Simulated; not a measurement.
CaIn (Pm-3m): elasticity against pressure

```xyz
2
Lattice="3.7938 0.0000 0.0000 0.0000 3.7938 0.0000 0.0000 0.0000 3.7938" Properties=species:S:1:pos:R:3 pbc="T T T"
Ca    0.0000    0.0000    0.0000
In    1.8969    1.8969    1.8969
```

This is the zero-pressure cell. At each pressure cell and atoms are relaxed in this structure, and the constants are slopes of the stress at strains of ±0.005 with relaxed ions (the coefficients that govern stability under load). Level: PBEsol, PAW on the program's default frozen-core files (fitted under PBE), scalar-relativistic; k mesh 12×12×12, strains of ±0.005, Fermi-Dirac smearing of 0.100 eV, cutoff 420 eV. P is the pressure of the relaxed cell, less that of this one.

```
P (GPa)    V/V₀  C11 (GPa)  C12 (GPa)  C44 (GPa)
   0.00  1.0000       49.3       33.1       40.8
   0.94  0.9770       54.1       36.9       44.2
   2.01  0.9540       59.3       41.1       47.7
   3.98  0.9180       68.5       48.6       53.9
   6.97  0.8740       81.4       59.6       62.6
   9.95       ?          ?          ?          ?
  14.97  0.7916      112.9       87.8       83.0
```

**Question.** Does the bulk modulus from the constants agree with the pressure-volume curve?

**Answer.** A third-order Birch-Murnaghan fit to the volumes shown (F against f, f = [(V₀/V)^(2/3) − 1]/2) gives B₀ = 38.6 GPa and B′ = 4.3. Its −V dP/dV stands beside (C11 + 2C12)/3:

```csv
P (GPa),from P(V),from the constants
0.00,38.6,38.5
0.94,42.6,42.6
2.01,47.1,47.2
3.98,55.1,55.2
6.97,66.8,66.8
14.97,96.8,96.2
```

**Question.** What are the pressure derivatives at zero pressure?

**Answer.** Slopes at V₀ of quadratic fits in −ln(V/V₀) through the first four rows shown, divided by B₀: dC11/dP = 5.1, dC12/dP = 4.1, dC44/dP = 3.6. The mean slopes up to 2.0 GPa are 5.0, 4.0, 3.4; curvature and scatter of the constants part the two. The combination (dC11/dP + 2 dC12/dP)/3 = 4.4 stands against B′.

**Question.** Fill the row at 9.95 GPa.

**Answer.** Cubic fits in −ln(V/V₀) through all rows shown give C11 = 93.6, C12 = 70.3, C44 = 70.6 GPa. Computed: V/V₀ = 0.8387, C11 (GPa) = 93.5, C12 (GPa) = 70.2, C44 (GPa) = 70.6.

**Question.** Does a shear stiffness soften?

**Answer.** C44 goes from 40.8 to 83.0 GPa; (C11 − C12)/2 goes from 8.1 to 12.5 GPa. Neither ends more than 3 % under its start, and the lattice stays mechanically stable over this range.

Keep in mind: the structure is a database entry and needn't be the stable phase; no other phase was computed; many crystals of this kind change structure within this range, and rows or crossings beyond such a change describe a metastable lattice; frozen-core PAW files fitted under PBE, their cores solved anew for the functional of the run; responses of metals move with mesh and smearing; phonons weren't checked at these pressures.

Wall time of the runs with 2 atoms in the input: PBEsol relaxation (7 runs), 9.6 to 20 s each; PBEsol elastic-constant run (7 runs), 34 to 48 s each. They ran on one thread of Arm Neoverse V2. Launch command of the longest: `dft run input.yaml --threads 1 --pin off --max-ram 3072MiB --backend cpu --events-out ev --progress --plain --runs-dir out`. Each time covers all that its run computed. The hosts were shared, so the times are rough. The program was a development build.
